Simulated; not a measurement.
Runs of the program on AgI. The structure is cubic, space group F-43m (No. 216). Conventional cell: a = 6.473 Å, b = 6.473 Å, c = 6.473 Å, α = 90.00°, β = 90.00°, γ = 90.00°. I (site symmetry -43m) is surrounded by 4 Ag at 2.80 Å. Ag (site symmetry -43m) has 4 I at 2.80 Å as nearest neighbours. Measurements of this composition are mostly on another form, of space group No. 229.

```csv
task,level,potentials or basis,spin,U,k mesh,gap on the mesh (eV),pressure (GPa)
band structure,PBEsol,"all-electron LAPW, relativistic spinors","SOC, no magnetisation",-,5 × 5 × 5,0.97,-0.3
density of states,PBEsol+U,"all-electron LAPW, scalar-relativistic",off,Ag d U = 8 eV,7 × 7 × 7,1.91,(c)
density of states,PBEsol,"all-electron LAPW, scalar-relativistic",off,-,7 × 7 × 7,1.20,-0.3
density of states,PBEsol+U,"all-electron LAPW, scalar-relativistic",off,Ag d U = 4 eV,7 × 7 × 7,1.65,(b)
density of states,PBEsol+U,"all-electron LAPW, scalar-relativistic",off,Ag d U = 2 eV,7 × 7 × 7,(a),0.0
band structure,PBEsol,"all-electron LAPW, scalar-relativistic",off,-,5 × 5 × 5,1.20,-0.3
density of states,PBEsol+U,"all-electron LAPW, scalar-relativistic",off,Ag d U = 6 eV,7 × 7 × 7,1.80,0.5
```

Alike in all rows: cell as given; cutoff (eV) 251; smearing fermi-dirac 0.05 eV; basis error allowed 0.001 eV/atom.

Problem. Fill in the values left out.

Solution. (a) 1.45; (b) 0.2; (c) 0.7.

Caveats: spin-orbit coupling is left out, which moves the levels of the heavy elements (some runs); U is the effective U less J, on atomic orbitals that reach past the spheres (some runs).

A k mesh can miss the band edges, and rows without SOC leave out spin-orbit coupling on Ag, I.

Time and hardware: 7 timed runs behind this (inputs of 2 atoms) took 7.5 to 38 s of wall time each (median 11 s), on one thread of Intel Xeon 6975P-C (Granite Rapids) or Intel Xeon Platinum 8488C (Sapphire Rapids). For example: PBEsol band structure, 7.5 s; PBEsol band structure with spin-orbit coupling, 38 s. The times give a sense of scale, and aren't a controlled comparison. The hosts were shared, and the program was a development build.
